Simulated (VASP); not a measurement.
PW:

```
P W
1.0
     5.71700    0.00000    0.00000
     0.00000    3.23800    0.00000
     0.00000    0.00000    6.21900
P W
4 4
Cartesian
  4.5736 2.4285 3.8558
  1.1434 0.8095 2.3632
  4.0019 0.8095 0.7463
  1.7151 2.4285 5.4727
  0.0000 2.4285 1.0883
  0.0000 0.8095 5.1307
  2.8585 0.8095 4.1978
  2.8585 2.4285 2.0212
```

* Program: VASP 6.6.1
* Task: relaxation of cell and atoms
* Functional: r2SCAN
* Potentials or basis: VASP PAW PBE potentials, release 64 (P, W_sv)
* Cutoff: 600 eV
* k mesh: 8 × 12 × 6
* Occupations: methfessel-paxton, width 0.1 eV
* Spin: no spin polarisation

At the start: pressure 20.0 GPa; volume 14.39 Å³/atom.

Task: How do energy, volume and symmetry change on relaxing?

Result: Over 24 steps the energy falls by 314.3 meV/atom and the volume is 14.55 Å³/atom (+1.1 %); space group Pnma (No. 62, to 0.05 Å).

Step by step:
```
step  energy change (eV)  largest force (eV/Å)  pressure (GPa)  volume (Å³)
   1              0.0000                3.0119           19.97       115.12
   2              1.3519                1.1422          -30.75       147.62
   3             -1.0003                1.8304           -7.31       126.62
   4             -1.0047                1.8867           -5.96       125.87
   5             -1.7279                1.0501           -2.07       122.47
   6             -1.8686                1.5749            2.05       120.29
   7             -2.2267                0.8940           -2.32       120.24
   8             -2.2415                0.9075           -3.07       120.22
   9             -2.3921                0.5668            2.18       116.62
  10             -2.3930                0.5403            2.69       116.32
  11             -2.4387                0.4275           -2.19       118.00
  12             -2.4402                0.4207           -1.50       117.74
  13             -2.4823                0.1392           -0.21       116.96
  14             -2.4890                0.1655            0.56       116.53
  15             -2.5083                0.1570           -0.52       116.86
  16             -2.5096                0.1636           -0.87       116.97
  17             -2.5113                0.0568            1.16       115.94
  18             -2.5129                0.0901            0.32       116.36
  19             -2.5136                0.0512           -0.23       116.51
  20             -2.5137                0.0280           -0.08       116.47
  21             -2.5140                0.0145            0.04       116.39
  22             -2.5140                0.0100            0.10       116.35
  23             -2.5140                0.0066           -0.12       116.45
  24             -2.5140                0.0061           -0.03       116.41
```

Final structure:
```xyz
8
Lattice="5.7384 0.0000 0.0000 0.0000 3.2683 0.0000 0.0000 0.0000 6.2067" Properties=species:S:1:pos:R:3 pbc="T T T"
P     4.6760    2.4513    3.5224
P     1.0624    0.8171    2.6843
P     3.9316    0.8171    0.4191
P     1.8068    2.4513    5.7876
W     5.6591    2.4513    1.1640
W     0.0793    0.8171    5.0427
W     2.9485    0.8171    4.2673
W     2.7899    2.4513    1.9394
```

Caveat: the PAW data sets were made with another functional, which shifts forces and pressure a little.

Time and hardware: the r2SCAN cell relaxation behind this (8 atoms in its input) needed 2.5 h (wall time) on 4 MPI ranks of Intel Xeon Platinum 8259CL (Skylake/Cascade Lake). The command was `mpirun -np 4 vasp_std > vasp.out`. The host was shared with other jobs.
